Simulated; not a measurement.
The system is TiClO.

```xyz
6
Lattice="3.3800 0.0000 0.0000 0.0000 3.7900 0.0000 0.0000 0.0000 8.0300" Properties=species:S:1:pos:R:3 pbc="T T T"
Ti    1.6900    0.0000    7.0503
Ti    0.0000    1.8950    0.9797
Cl    0.0000    0.0000    5.4604
Cl    1.6900    1.8950    2.5696
O     0.0000    0.0000    0.5220
O     1.6900    1.8950    7.5080
```

Base run:

```yaml
Program: an electronic-structure code
Functional: r2SCAN
Potentials_or_basis: built-in PAW
Cutoff: "500 eV (not typed: the program's choice for these potentials)"
k_mesh: 8 × 7 × 4
Occupations: fermi-dirac, width 0.05 eV
Spin: no spin polarisation
Hubbard_terms: Ti d U = 2 eV
```

Its results: band gap on the k mesh none (metal or under the smearing width); pressure 2.0 GPa; largest force 1.447 eV/Å.

**Question.** The run is repeated on the same cell with these changes: hubbard terms from Ti d U = 2 eV to Ti d U = 6 eV. What comes out?

**Answer.** Band gap on the k mesh none (metal or under the smearing width); pressure 6.0 GPa; largest force 1.914 eV/Å.

Caveats: the cell's inner coordinates are idealised or old, which leaves forces on the atoms; U without spin polarisation on a metal has little footing; the PAW data sets come from PBE, with cores solved anew for the run's functional, which leaves a small shift of forces and pressure.

Run times: two timed runs behind this (r2SCAN+U band structure; inputs of 6 atoms) took 47 s of wall time each, on 2 threads of Arm Neoverse V1. Launch command: `dft run input.yaml --threads 2 --pin off --max-ram 5632MiB --backend cpu --events-out ev --progress --plain --runs-dir out`. The hosts were shared, and the program was a development build.
